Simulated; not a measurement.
Runs of the program on Ba2CoWO6. The structure is cubic, space group Fm-3m (No. 225). The conventional cell has a = 8.108 Å, b = 8.108 Å, c = 8.108 Å, α = 90.00°, β = 90.00°, γ = 90.00°. Around W (site symmetry m-3m) lie 6 O at 1.93 Å. Ba (site symmetry -43m) is surrounded by 12 O at 2.87 Å. Co (site symmetry m-3m) has 6 O at 2.13 Å as nearest neighbours. O (site symmetry 4mm) is surrounded by 1 W at 1.93 Å and 1 Co at 2.13 Å.

| spin | fixed moment (μB) | pressure (GPa) | moment (μB) | largest force (eV/Å) |
| --- | --- | --- | --- | --- |
| collinear, ferromagnetic start | 2.5 | -3.7 | 2.50 | 0.59 |
| collinear, ferromagnetic start | 0.5 | -6.0 | 0.50 | 0.88 |
| collinear, program default start | 0.0 | -6.1 | 0.00 | (b) |
| collinear, ferromagnetic start | 3.0 | -3.1 | 3.00 | 0.52 |
| collinear, ferromagnetic start | 2.0 | -4.4 | 2.00 | 0.67 |
| collinear, ferromagnetic start | 4.0 | -1.9 | 4.00 | 1.35 |
| collinear, ferromagnetic start | 1.5 | (a) | 1.50 | 0.75 |
| collinear, ferromagnetic start | 1.0 | -5.9 | 1.00 | 0.84 |

Alike in all rows: task single point; level PBEsol; potentials or basis built-in PAW; cell as given; k mesh 5 × 5 × 5; cutoff (eV) 420; smearing fermi-dirac 0.05 eV.

Task: Estimate the missing entries.

Result: (a) -5.2; (b) 0.89.

Caveats: the total moment is fixed, so each spin has its own Fermi level; the PAW data sets come from PBE, with cores solved anew for the run's functional, which leaves a small shift of forces and pressure; the thresholds are loose for stress; a cell with one magnetic atom can't hold antiferromagnetic order, which such compounds often take (some runs); forces of over 1 eV/Å show positions far from the minimum, so gaps and moduli don't describe the material at rest (some runs).

Run times: 8 timed runs behind this (PBEsol single point; inputs of 10 atoms) took 3.1 to 5.7 s of wall time each (median 4.7 s), on 4 threads of Arm Neoverse V2. Launch command: `dft run input.yaml --threads 4 --pin off --max-ram 11264MiB --backend cpu --events-out ev --progress --plain --runs-dir out`. The hosts were shared with other jobs. The program was a development build.
